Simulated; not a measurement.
**LaF₃**

```xyz
4
Lattice="-1.8845 1.8845 3.2880 1.8845 -1.8845 3.2880 1.8845 1.8845 -3.2880" Properties=species:S:1:pos:R:3 pbc="T T T"
La    0.0000    0.0000    0.0000
F     1.8845    0.0000    1.6440
F     0.0000    1.8845    1.6440
F     0.0000    0.0000    3.2880
```

Atom numbers follow the list: La1, F2, F3, F4.

The cell comes from COD entry 1532322, which wasn't checked; take it as a given geometry.

No spin–orbit coupling, which matters for the heavy atoms here.

All numbers are computed: DFT, PBE, all-electron LAPW, scalar-relativistic; DFT, PBE, PAW with the program's default frozen-core files, scalar-relativistic; DFT, PBE, all-electron PAW with datasets made for the crystal, scalar-relativistic.

For LAPW: a Γ-centred 9×9×9 k mesh, Fermi–Dirac smearing of 0.01 eV, basis error target 1 meV/atom, no spin polarisation. PAW takes a cutoff of 420 eV at this cell. The crystal-made all-electron datasets (AE datasets) take a cutoff of 540 eV at this cell. The runs share mesh, smearing and spin set-up. Values come from LAPW unless marked.

Spin–orbit coupling is left out, which moves gradients at and beside heavy atoms by some per cent and at worst by a factor of two.

| Quantity | Value |
| --- | --- |
| Bader charges (from the PAW run) | La1 +2.33, F2 -0.77, F4 -0.78 e |
| Band gap | 5.39 eV, direct at X (0, 0, 0.5) |
| Pressure at this cell | 11.28 GPa |
| Stress xx, yy, zz (compression positive) | 11.41, 11.41, 11.01 GPa |
| Volume per atom | 11.68 Å³ |

Question: Give the computed value. Field gradients Vzz (crystal-made datasets).

Answer: La1 -3.12 (η = 0.00), F2 2.46 (η = 0.00), F4 -6.63 (η = 0.00) in 10²¹ V/m².

Question: Löwdin charges (with 0.06 e of the cell spilling out of the atomic basis, so their sizes and signs hang on that basis): what does the calculation give?

Answer: La1 1.24, F2 -0.36, F4 -0.45 e.

Run times: 3 timed runs behind this (inputs of 4 atoms) took 22 to 35 s of wall time each, on one thread of AMD EPYC 7R13 (Zen 3). Launch command: `dft run input.yaml --threads 1 --pin off --max-ram 3072MiB --backend cpu --events-out ev --progress --plain --runs-dir out`. The hosts were shared, and the program was a development build.
